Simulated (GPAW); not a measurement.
# BeTe (F-43m) in GPAW: a series of runs

One crystal, BeTe, is run at these levels: PBE, revTPSS; tasks: equation of state.

Program: GPAW 26.7.0. These are calculated values, not measurements. Logs are shortened: lines on timing, memory, paths and dates and some standing lists are left out, and cuts for length are marked. The log counts tension as positive stress, the text compression.

## (1) Starting point

It takes space group F-43m (No. 216, cubic). Conventional cell: a = 5.540 Å, b = 5.540 Å, c = 5.540 Å, α = 90.00°, β = 90.00°, γ = 90.00°. Te (site symmetry -43m) is surrounded by 4 Be at 2.40 Å. Around Be (site symmetry -43m) lie 4 Te at 2.40 Å.

## (2) Equation of state, PBE

The input, run.py:

```python
import spglib
from ase import Atoms
from ase.eos import EquationOfState
from ase.io import Trajectory, read
from ase.units import GPa
from gpaw import GPAW, PW

atoms = read('BeTe.cif')
cell, positions, numbers = spglib.find_primitive(
    (atoms.cell[:], atoms.get_scaled_positions(), atoms.numbers), symprec=1e-4)
atoms = Atoms(numbers, cell=cell, scaled_positions=positions, pbc=True)

traj = Trajectory('eos.traj', 'w')
volumes, energies = [], []
for x in [0.94, 0.96, 0.98, 1.0, 1.02, 1.04, 1.06]:
    a = atoms.copy()
    a.set_cell(atoms.cell * x**(1 / 3), scale_atoms=True)
    calc = GPAW(mode=PW(800),
                xc='PBE',
                kpts={'size': (8, 8, 8), 'gamma': True},
                occupations={'name': 'fermi-dirac', 'width': 0.05},
                nbands=11,
                convergence={'density': 1e-05, 'energy': 1e-05},
                maxiter=150,
                txt=f'eos-{x:.2f}.txt')
    a.calc = calc
    energies.append(a.get_potential_energy(force_consistent=True))
    volumes.append(a.get_volume())
    p = -a.get_stress()[:3].mean() / GPa
    calc.write(f'eos-{x:.2f}.gpw')
    traj.write(a)
    print(f'{x:.2f} {volumes[-1]:10.4f} A^3 {energies[-1]:14.6f} eV {p:9.3f} GPa', flush=True)

v0, e0, B = EquationOfState(volumes, energies, eos='birchmurnaghan').fit()
print(f'V0 = {v0:.4f} A^3, E0 = {e0:.6f} eV, B0 = {B / GPa:.2f} GPa')
```

The input, BeTe.cif:

```cif
data_BeTe
_cell_length_a 5.54000000
_cell_length_b 5.54000000
_cell_length_c 5.54000000
_cell_angle_alpha 90.00000000
_cell_angle_beta 90.00000000
_cell_angle_gamma 90.00000000
_space_group_name_H-M_alt 'F-43m'
_space_group_name_Hall 'F -4 2 3'
_space_group_IT_number 216
loop_
_space_group_symop_operation_xyz
'x,y,z'
'y,-x,-z'
'-x,-y,z'
'-y,x,-z'
'x,-y,-z'
'y,x,z'
'-x,y,-z'
'-y,-x,z'
'z,x,y'
'-z,y,-x'
'z,-x,-y'
'-z,-y,x'
'-z,x,-y'
'z,y,x'
'-z,-x,y'
'z,-y,-x'
'y,z,x'
'-x,-z,y'
'-y,z,-x'
'x,-z,-y'
'-y,-z,x'
'x,z,y'
'y,-z,-x'
'-x,z,-y'
'x,y+1/2,z+1/2'
'y,-x+1/2,-z+1/2'
'-x,-y+1/2,z+1/2'
'-y,x+1/2,-z+1/2'
'x,-y+1/2,-z+1/2'
'y,x+1/2,z+1/2'
'-x,y+1/2,-z+1/2'
'-y,-x+1/2,z+1/2'
'z,x+1/2,y+1/2'
'-z,y+1/2,-x+1/2'
'z,-x+1/2,-y+1/2'
'-z,-y+1/2,x+1/2'
'-z,x+1/2,-y+1/2'
'z,y+1/2,x+1/2'
'-z,-x+1/2,y+1/2'
'z,-y+1/2,-x+1/2'
'y,z+1/2,x+1/2'
'-x,-z+1/2,y+1/2'
'-y,z+1/2,-x+1/2'
'x,-z+1/2,-y+1/2'
'-y,-z+1/2,x+1/2'
'x,z+1/2,y+1/2'
'y,-z+1/2,-x+1/2'
'-x,z+1/2,-y+1/2'
'x+1/2,y,z+1/2'
'y+1/2,-x,-z+1/2'
'-x+1/2,-y,z+1/2'
'-y+1/2,x,-z+1/2'
'x+1/2,-y,-z+1/2'
'y+1/2,x,z+1/2'
'-x+1/2,y,-z+1/2'
'-y+1/2,-x,z+1/2'
'z+1/2,x,y+1/2'
'-z+1/2,y,-x+1/2'
'z+1/2,-x,-y+1/2'
'-z+1/2,-y,x+1/2'
'-z+1/2,x,-y+1/2'
'z+1/2,y,x+1/2'
'-z+1/2,-x,y+1/2'
'z+1/2,-y,-x+1/2'
'y+1/2,z,x+1/2'
'-x+1/2,-z,y+1/2'
'-y+1/2,z,-x+1/2'
'x+1/2,-z,-y+1/2'
'-y+1/2,-z,x+1/2'
'x+1/2,z,y+1/2'
'y+1/2,-z,-x+1/2'
'-x+1/2,z,-y+1/2'
'x+1/2,y+1/2,z'
'y+1/2,-x+1/2,-z'
'-x+1/2,-y+1/2,z'
'-y+1/2,x+1/2,-z'
'x+1/2,-y+1/2,-z'
'y+1/2,x+1/2,z'
'-x+1/2,y+1/2,-z'
'-y+1/2,-x+1/2,z'
'z+1/2,x+1/2,y'
'-z+1/2,y+1/2,-x'
'z+1/2,-x+1/2,-y'
'-z+1/2,-y+1/2,x'
'-z+1/2,x+1/2,-y'
'z+1/2,y+1/2,x'
'-z+1/2,-x+1/2,y'
'z+1/2,-y+1/2,-x'
'y+1/2,z+1/2,x'
'-x+1/2,-z+1/2,y'
'-y+1/2,z+1/2,-x'
'x+1/2,-z+1/2,-y'
'-y+1/2,-z+1/2,x'
'x+1/2,z+1/2,y'
'y+1/2,-z+1/2,-x'
'-x+1/2,z+1/2,-y'
loop_
_atom_site_label
_atom_site_type_symbol
_atom_site_symmetry_multiplicity
_atom_site_Wyckoff_symbol
_atom_site_fract_x
_atom_site_fract_y
_atom_site_fract_z
_atom_site_occupancy
Te1 Te 4 c 0.2500000000 0.2500000000 0.2500000000 1
Be1 Be 4 a 0.0000000000 0.0000000000 0.0000000000 1
```

Potentials or basis: GPAW PAW data sets (gpaw-data 1.2.1), pw.

Started as:

```console
> OMP_NUM_THREADS=1 python run.py
```

Output:

```text
__  _  _
 | _ |_)|_||  |
 |__||  | ||/\| - 26.7.0

Input parameters:
  mode=PW(ecut=800.0),
  convergence={'density': 1e-05, 'energy': 1e-05},
  kpts=MonkhorstPack(size=(8, 8, 8), gamma=True),
  maxiter=150,
  nbands=11,
  occupations=Occupations(name='fermi-dirac', width=0.05),
  xc=XC(name='PBE')

Diagonalizing LCAO Hamiltonian
Converting LCAO to pw mode

           Te

       Be

Atoms  # Å, Bohr magnetons
|   | symbol |        x |        y |        z |    initial magnetic moments |
|---|--------|----------|----------|----------|-----------------------------|
| 0 |     Te | 1.356727 | 1.356727 | 1.356727 | ( 0.0000,  0.0000,  0.0000) |
| 1 |     Be | 0.000000 | 0.000000 | 0.000000 | ( 0.0000,  0.0000,  0.0000) |

Unit cell  # Å
| periodic |        x |        y |        z |  lengths |    angles |
|----------|----------|----------|----------|----------|-----------|
|      yes | 0.000000 | 2.713454 | 2.713454 | 3.837403 | 60.000000 |
|      yes | 2.713454 | 0.000000 | 2.713454 | 3.837403 | 60.000000 |
|      yes | 2.713454 | 2.713454 | 0.000000 | 3.837403 | 60.000000 |

Number of symmetries: 24
Symmetry operations  # r_c * U_cc + t_c -> r_c
|    | kind |            matrix            |
|----|------|------------------------------|
|  0 |  E   |  1, 0, 0,  0, 1, 0,  0, 0, 1 |
|  1 |  σ   |  1, 0, 0,  0, 0, 1,  0, 1, 0 |
|  2 |  σ   |  1, 0,-1,  0, 1,-1,  0, 0,-1 |
|  3 |  C3  |  1, 0,-1,  0, 0,-1,  0, 1,-1 |
|  4 |  C3  |  1,-1, 0,  0,-1, 1,  0,-1, 0 |
|  5 |  σ   |  1,-1, 0,  0,-1, 0,  0,-1, 1 |
|  6 |  σ   |  0, 1, 0,  1, 0, 0,  0, 0, 1 |
|  7 |  C3  |  0, 1, 0,  0, 0, 1,  1, 0, 0 |
|  8 |  C2  |  0, 1,-1,  1, 0,-1,  0, 0,-1 |
|  9 |  S4  |  0, 1,-1,  0, 0,-1,  1, 0,-1 |
| 10 |  C3  |  0, 0, 1,  1, 0, 0,  0, 1, 0 |
| 11 |  σ   |  0, 0, 1,  0, 1, 0,  1, 0, 0 |
| 12 |  S4  |  0, 0,-1,  1, 0,-1,  0, 1,-1 |
| 13 |  C3  |  0, 0,-1,  0, 1,-1,  1, 0,-1 |
| 14 |  S4  |  0,-1, 1,  1,-1, 0,  0,-1, 0 |
| 15 |  C2  |  0,-1, 1,  0,-1, 0,  1,-1, 0 |
| 16 |  C3  |  0,-1, 0,  1,-1, 0,  0,-1, 1 |
| 17 |  S4  |  0,-1, 0,  0,-1, 1,  1,-1, 0 |
| 18 |  S4  | -1, 1, 0, -1, 0, 1, -1, 0, 0 |
| 19 |  C3  | -1, 1, 0, -1, 0, 0, -1, 0, 1 |
| 20 |  C3  | -1, 0, 1, -1, 1, 0, -1, 0, 0 |
| 21 |  S4  | -1, 0, 1, -1, 0, 0, -1, 1, 0 |
| 22 |  σ   | -1, 0, 0, -1, 1, 0, -1, 0, 1 |
| 23 |  C2  | -1, 0, 0, -1, 0, 1, -1, 1, 0 |

BZ-sampling:
  Number of BZ points: 512
  Number of IBZ points: 29

  Monkhorst-Pack size: [8, 8, 8]
  Monkhorst-Pack shift: [0.0625, 0.0625, 0.0625]

K-points  # in reciprocal-cell coordinates
|     |                                coordinates |     weight |
|-----|--------------------------------------------|------------|
|   0 | (  0.00000000,   0.00000000,   0.00000000) | 0.00195312 |
|   1 | (  0.12500000,   0.12500000,   0.00000000) | 0.01171875 |
|   2 | (  0.12500000,   0.12500000,   0.12500000) | 0.01562500 |
|   3 | (  0.25000000,   0.12500000,   0.12500000) | 0.02343750 |
|   4 | (  0.25000000,   0.25000000,   0.00000000) | 0.01171875 |
|   5 | (  0.25000000,   0.25000000,   0.12500000) | 0.04687500 |
|   6 | (  0.25000000,   0.25000000,   0.25000000) | 0.01562500 |
|   7 | (  0.37500000,   0.25000000,  -0.37500000) | 0.04687500 |
|   8 | (  0.37500000,   0.25000000,   0.12500000) | 0.04687500 |
|   9 | (  0.37500000,   0.25000000,   0.25000000) | 0.04687500 |
| ... |                                            |            |
|  28 | (  0.50000000,   0.50000000,   0.50000000) | 0.00781250 |

Plane wave coefficients: 2085
Cutoff: 800.0 eV

Spin-components: 1 (collinear spins)
Bands:           11
Projectors:      8
Spin-degeneracy: 2
Datatype:        complex128

Parallelization:
  kpt:    1
  domain: 1
  band:   1

Density:
  Valence electrons: 8.0
  Components: 1
  Grid points: [27 27 27]
  Charge: 0.0  # |e|

Potential:
  Grid points: [27 27 27]

species:
  Te:
    name:    Tellurium
    Z:       52.0
    valence: 6
    core:    46
    charge:  0.0  # [|e|]
    compensation charges:
      type: gauss
      rc: 0.36  # [Å]
      lmax: 2
    cutoffs:
      filter: 2.09  # [Å]
      core: 3.17  # [Å]
    projectors
    | kind |    occ | energy [eV] | rcut [Å] |
    |------|--------|-------------|----------|
    |   5s |  2.000 |     -15.089 |    1.180 |
    |   5p |  4.000 |      -5.955 |    1.196 |
    |    s |        |      12.123 |    1.180 |
    |    p |        |      21.256 |    1.196 |
    |    d |        |       0.000 |    1.238 |

    Using partial waves for Te as LCAO basis

  Be:
    name:    Beryllium
    Z:       4.0
    valence: 2
    core:    2
    charge:  0.0  # [|e|]
    compensation charges:
      type: gauss
      rc: 0.25  # [Å]
      lmax: 2
    cutoffs:
      filter: 1.42  # [Å]
      core: 1.77  # [Å]
    projectors
    | kind |    occ | energy [eV] | rcut [Å] |
    |------|--------|-------------|----------|
    |   2s |  2.000 |      -5.610 |    0.794 |
    |   2p |  0.000 |      -2.018 |    0.794 |
    |    s |        |      21.602 |    0.794 |

    Using partial waves for Be as LCAO basis

Reference energy: -185188.868407  # eV

eigensolver:
  PPCG
  Converge bands: occupied
  niter=2

density mixing:
  MSR1-Mixer
  Pratt-step length: 0.05
  Maximum mixing coefficient: 0.75
  Old densities: 10
  SVD Regularization: 0.005
  Good broyden scale: 1.0
  Trust region scale: 1.0
  Backstep threshold: 4.0
  History deletion threshold: 6.0
  Fourier metric: weight=20.0, sigma=0.015

occupation numbers:
  Fermi-Dirac:
    width: 0.0500  # eV

poisson solver:
  ecut: 6400.0  # eV

xc functional:
  name: PBE with 2 nearest neighbor stencil

convergence criteria:
- Maximum integral of absolute [dens]ity change: 1e-05 electrons / valence electron
- Maximum [total energy] change in last 3 cyles: 1e-05 eV / valence electron
- Maximum integral of absolute [eigenst]ate change: 4e-08 eV^2 / valence electron
maximum number of iterations: 150

SCF iterations
|iter     | |      energy | eigst |  dens |
|---------|-|-------------|-------|-------|
|iter:   1| |   -7.701119 | -0.12 |       |
|iter:   2| |   -7.670848 | -2.19 | -0.87 |
|iter:   3| |   -7.498112 | -2.12 | -0.91 |
|iter:   4| |   -7.497812 | -3.10 | -1.53 |
|iter:   5| |   -7.498520 | -4.23 | -2.05 |
|iter:   6| |   -7.498568 | -5.49 | -2.66 |
|iter:   7| |   -7.498568c| -7.10 | -3.78 |
|iter:   8| |   -7.498568c| -7.99c| -4.17 |
|iter:   9| |   -7.498568c| -8.66c| -5.28c|

Converged in 9 steps
Energy contributions relative to reference atoms: (reference = -185188.868407)

Energy contributions:
  Kinetic:          24.071970
  Coulomb:         -21.026835
  Zero:              0.121284
  External:          0.000000
  Xc:              -10.664987
  Entropy:          -0.000000
  Spinorbit:         0.000000
  ----------------------------
  Free energy:      -7.498568
  Extrapolated:     -7.498568

dipole moment: (-11.251653, -11.251653, -11.251653)  # |e|*Ang

Fermi level: 7.153
Eigenvalues  # (at kpt = [0.000, 0.000, 0.000])
| band index |      eig [eV] | occ [0-2] |
|------------|---------------|-----------|
|          0 |        -6.766 |     2.000 |
|          1 |         6.309 |     2.000 |
|          2 |         6.309 |     2.000 |
|          3 |         6.309 |     2.000 |
|          4 |         9.827 |     0.000 |
|          5 |         9.827 |     0.000 |
|          6 |         9.827 |     0.000 |
|          7 |        10.992 |     0.000 |
|          8 |        14.800 |     0.000 |
|          9 |        17.028 |     0.000 |
|         10 |        17.713 |     0.000 |

Gap: 1.686 eV
Transition (v -> c):
  (s=0, k=0, n=3, [0.00, 0.00, 0.00]) -> (s=0, k=24, n=4, [0.50, 0.50, 0.00])
Direct/indirect transitions are different
Direct gap: 3.518 eV
Transition at: (s=0, k=0, n=3, [0.00, 0.00, 0.00])

Stress tensor  # eV/Ang^3
|         x |         y |         z |
|-----------|-----------|-----------|
| -0.059607 | -0.000000 | -0.000000 |
| -0.000000 | -0.059607 |  0.000000 |
| -0.000000 |  0.000000 | -0.059607 |

# Writing to eos-0.94.gpw (mode='')
```

Wall time 1.7 min (1 thread of Arm Neoverse V1, shared host); peak memory 0.24 GiB.

What came out:

```
Equilibrium volume : 22.75 Å³/atom (rough: see the caveat)
Bulk modulus       : 57 GPa (rough)
```

Energy against volume, from the lowest point:
```tsv
volume (Å³/atom)	energy (meV/atom)
19.979	73.80
20.404	50.98
20.829	32.91
21.254	19.15
21.679	9.30
22.104	3.03
22.529	0.00
```

Caveat: the minimum lies near or beyond the end of the volumes run.

## (3) Equation of state, revTPSS

Changes to run.py since step 2:

```diff
@@ -1,5 +1,4 @@
-import spglib
-from ase import Atoms
 from ase.eos import EquationOfState
-from ase.io import Trajectory, read
+from ase.io import Trajectory
+from ase.spacegroup import crystal
 from ase.units import GPa
@@ -7,6 +6,10 @@
 
-atoms = read('BeTe.cif')
-cell, positions, numbers = spglib.find_primitive(
-    (atoms.cell[:], atoms.get_scaled_positions(), atoms.numbers), symprec=1e-4)
-atoms = Atoms(numbers, cell=cell, scaled_positions=positions, pbc=True)
+# Te 4c
+# Be 4a
+atoms = crystal(['Te', 'Be'],
+                basis=[[0.25, 0.25, 0.25],
+                       [0.0, 0.0, 0.0]],
+                spacegroup=216, setting=1,  # F-43m
+                cellpar=[5.54, 5.54, 5.54, 90.0, 90.0, 90.0],
+                primitive_cell=True)
 
@@ -18,3 +21,3 @@
     calc = GPAW(mode=PW(800),
-                xc='PBE',
+                xc='MGGA_X_REVTPSS+MGGA_C_REVTPSS',
                 kpts={'size': (8, 8, 8), 'gamma': True},
@@ -23,2 +26,3 @@
                 convergence={'density': 1e-05, 'energy': 1e-05},
+                eigensolver='davidson',
                 maxiter=150,
```

Potentials or basis: GPAW PAW data sets (gpaw-data 1.2.1), pw.

Started as:

```console
> OMP_NUM_THREADS=1 python run.py
```

Output:

```text
__  _  _
 | _ |_)|_||  |
 |__||  | ||/\| - 26.7.0

Input parameters:
  mode=PW(ecut=800.0),
  convergence={'density': 1e-05, 'energy': 1e-05},
  eigensolver=Davidson(niter=2),
  kpts=MonkhorstPack(size=(8, 8, 8), gamma=True),
  maxiter=150,
  nbands=11,
  occupations=Occupations(name='fermi-dirac', width=0.05),
  xc=XC(name='MGGA_X_REVTPSS+MGGA_C_REVTPSS')

Diagonalizing LCAO Hamiltonian
Converting LCAO to pw mode

           Te

       Be

Atoms  # Å, Bohr magnetons
|   | symbol |        x |        y |        z |    initial magnetic moments |
|---|--------|----------|----------|----------|-----------------------------|
| 0 |     Te | 1.356727 | 1.356727 | 1.356727 | ( 0.0000,  0.0000,  0.0000) |
| 1 |     Be | 0.000000 | 0.000000 | 0.000000 | ( 0.0000,  0.0000,  0.0000) |

Unit cell  # Å
| periodic |        x |        y |        z |  lengths |    angles |
|----------|----------|----------|----------|----------|-----------|
[... 180 lines left out ...]

Converged in 16 steps
Energy contributions relative to reference atoms: (reference = -185188.868407)

Energy contributions:
  Kinetic:          17.863136
  Coulomb:         -15.114999
  Zero:              0.059047
  External:          0.000000
  Xc:               11.978354
  Entropy:          -0.000000
  Spinorbit:         0.000000
  ----------------------------
  Free energy:      14.785538
  Extrapolated:     14.785538

dipole moment: (-11.274176, -11.274176, -11.274176)  # |e|*Ang

Fermi level: 7.074
Eigenvalues  # (at kpt = [0.000, 0.000, 0.000])
| band index |      eig [eV] | occ [0-2] |
|------------|---------------|-----------|
|          0 |        -6.988 |     2.000 |
|          1 |         6.244 |     2.000 |
|          2 |         6.244 |     2.000 |
|          3 |         6.244 |     2.000 |
|          4 |         9.959 |     0.000 |
|          5 |         9.959 |     0.000 |
|          6 |         9.959 |     0.000 |
|          7 |        11.171 |     0.000 |
|          8 |        14.695 |     0.000 |
|          9 |        17.193 |     0.000 |
|         10 |        17.580 |     0.000 |

Gap: 1.656 eV
Transition (v -> c):
  (s=0, k=0, n=3, [0.00, 0.00, 0.00]) -> (s=0, k=24, n=4, [0.50, 0.50, 0.00])
Direct/indirect transitions are different
Direct gap: 3.715 eV
Transition at: (s=0, k=0, n=3, [0.00, 0.00, 0.00])

Stress tensor  # eV/Ang^3
|         x |         y |         z |
|-----------|-----------|-----------|
| -0.055677 | -0.000000 | -0.000000 |
| -0.000000 | -0.055677 |  0.000000 |
| -0.000000 |  0.000000 | -0.055677 |

# Writing to eos-0.94.gpw (mode='')
```

It took 8.8 min on 1 thread of Arm Neoverse V1, shared host; peak memory 0.61 GiB.

What came out:

```yaml
Equilibrium_volume: "22.56 Å³/atom (rough: see the caveat)"
Bulk_modulus: 58 GPa (rough)
```

Energy against volume, from the lowest point:
```csv
volume (Å³/atom),energy (meV/atom)
19.979,65.06
20.404,43.87
20.829,27.34
21.254,15.05
21.679,6.62
22.104,1.71
22.529,0.00
```

Caveat: the minimum lies near or beyond the end of the volumes run; the PAW data sets were made with another functional, which shifts forces and pressure a little.
